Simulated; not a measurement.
Density of states of HgBr$_{2}$

```cif
data_structure
_symmetry_space_group_name_H-M 'P 1'
_symmetry_Int_Tables_number 1
_cell_length_a 4.1136
_cell_length_b 4.1136
_cell_length_c 12.4760
_cell_angle_alpha 90.000
_cell_angle_beta 90.000
_cell_angle_gamma 111.538
_cell_volume 196.37
loop_
_atom_site_label
_atom_site_type_symbol
_atom_site_fract_x
_atom_site_fract_y
_atom_site_fract_z
_atom_site_occupancy
Hg1 Hg 0.83130 0.16870 0.49590 1
Hg2 Hg 0.16870 0.83130 0.99590 1
Br1 Br 0.09940 0.90060 0.36540 1
Br2 Br 0.90060 0.09940 0.86540 1
Br3 Br 0.43630 0.56370 0.12670 1
Br4 Br 0.56370 0.43630 0.62670 1
```

The runs use the primitive cell with vectors (2.314, -3.401, 0.000), (2.314, 3.401, 0.000), (0.000, 0.000, 12.476) Å, to which the k mesh refers.

The conventional cell has a = 4.628 Å, b = 6.802 Å, c = 12.476 Å, α = 90.00°, β = 90.00°, γ = 90.00°. Around Hg (atom 1) lie 2 Br at 2.44 Å. Br (atom 3) has 1 Hg at 2.44 Å as nearest neighbours. Br (atom 5) is surrounded by 1 Hg at 2.44 Å.

The cell is COD entry 1536375, as deposited and not checked against the literature; nothing was relaxed.

Spin–orbit coupling is left out, though it moves levels of the heavy atoms by tenths of an eV or more.

Theory: DFT, PBE, all-electron LAPW, scalar-relativistic.

Settings: a Γ-centred 5×5×2 k mesh, Fermi–Dirac smearing of 0.03 eV, basis error target 0.5 meV/atom, no spin polarisation.

States per eV and cell, averaged over 0.6 eV, from -6.3 to 6.7 eV, with energies (bin centres) from the valence-band top; empty bins are left out. The partial columns, the largest 4 alone, are projections on Löwdin-orthogonalised atomic shells (those that the program's projection atoms carry: the occupied ones and, for some elements, an empty d or f shell; other empty shells have no column), summed over atoms of an element. Weights on diffuse s and p shells depend on that basis and aren't pure angular character.

| E (eV) | total | Br 4p | Hg 5d | Hg 6s | Br 4s |
| --- | --- | --- | --- | --- | --- |
| -6.1 | 6.67 | 1.40 | 4.71 | 0.11 | 0.41 |
| -5.5 | 13.33 | 0.80 | 12.46 | 0.04 | 0.01 |
| -4.9 | 13.33 | 0.17 | 13.12 | 0.01 | 0.03 |
| -3.7 | 5.02 | 2.10 | 0.84 | 1.97 | 0.09 |
| -3.1 | 1.64 | 0.69 | 0.24 | 0.64 | 0.06 |
| -2.5 | 4.13 | 3.92 | 0.08 | 0.02 | 0.01 |
| -1.9 | 6.44 | 6.10 | 0.13 | 0.03 | 0.02 |
| -1.3 | 4.29 | 3.98 | 0.18 | 0.02 | 0.01 |
| -0.7 | 11.26 | 10.62 | 0.47 | 0.06 | 0.01 |
| -0.1 | 7.21 | 6.57 | 0.47 | 0.13 | 0.00 |
| 2.9 | 0.32 | 0.14 | 0.01 | 0.14 | 0.02 |
| 3.5 | 6.35 | 2.82 | 0.20 | 2.90 | 0.16 |
| 5.3 | 0.81 | 0.01 | 0.00 | 0.00 | 0.00 |
| 5.9 | 5.53 | 0.11 | 0.00 | 0.03 | 0.00 |
| 6.5 | 3.26 | 0.07 | 0.00 | 0.01 | 0.00 |

Which of the resolved shells contributes most in the top eV of the valence band?

Br 4p, with 93 % of all states there; Hg 5d follows with 5 %.

Where is the centre of the filled Hg 5d states between -13 eV and the top of the filled states?

-5.20 eV from the valence-band top.

Time and hardware: the run behind this (6 atoms in its input) took 3.8 min of wall time on 2 threads (processor not recorded). The program was a development build.
